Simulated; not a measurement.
# How the vibrations of InRh change with volume

Computed with an electronic-structure code, DFT LDA, scalar-relativistic, plane waves, PAW. Settings: 420 eV plane-wave cutoff, Γ-centred 14×14×14 mesh, Fermi-Dirac smearing of 0.15 eV. No spin polarisation. Phonons by linear response, acoustic sum rule imposed.

Relaxed structure:
```cif
data_structure
_symmetry_space_group_name_H-M 'Pm-3m'
_symmetry_Int_Tables_number 221
_cell_length_a 3.1616
_cell_length_b 3.1616
_cell_length_c 3.1616
_cell_angle_alpha 90.000
_cell_angle_beta 90.000
_cell_angle_gamma 90.000
_cell_volume 31.60
loop_
_atom_site_label
_atom_site_type_symbol
_atom_site_symmetry_multiplicity
_atom_site_Wyckoff_symbol
_atom_site_fract_x
_atom_site_fract_y
_atom_site_fract_z
_atom_site_occupancy
In1 In 1 b 0.50000 0.50000 0.50000 1
Rh1 Rh 1 a 0.00000 0.00000 0.00000 1
```

In a metal, frequencies depend on the k mesh and the smearing, soft modes most.

Cells at 0.98 and 1.02 times the equilibrium volume were relaxed in shape and atoms as far as symmetry leaves them free; γ = −d ln ν / d ln V, modes matched by rank.

Task: Give the optical frequencies at Γ (cm⁻¹) at the three volumes and the mode Grüneisen parameters.

Result:
```
0.98 V    V  1.02 V     γ  degeneracy
   193  183     174  2.60           3
```

Task: What pressures hold the two strained cells, and what bulk modulus follows?

Result: 4.01 GPa at 0.98 V and -3.55 GPa at 1.02 V, so B = −dP/d ln V ≈ 189 GPa.

Wall-clock times, where recorded: LDA single point (2 runs, 2 atoms), 3.1 to 4.2 s each; LDA cell relaxation (2 atoms), 19 s; LDA phonon run (3 runs), 42 to 55 s each. They ran on one thread of Arm Neoverse V1 or Arm Neoverse V2. Each time covers all that its run computed. The hosts were shared with other jobs. The program was a development build.
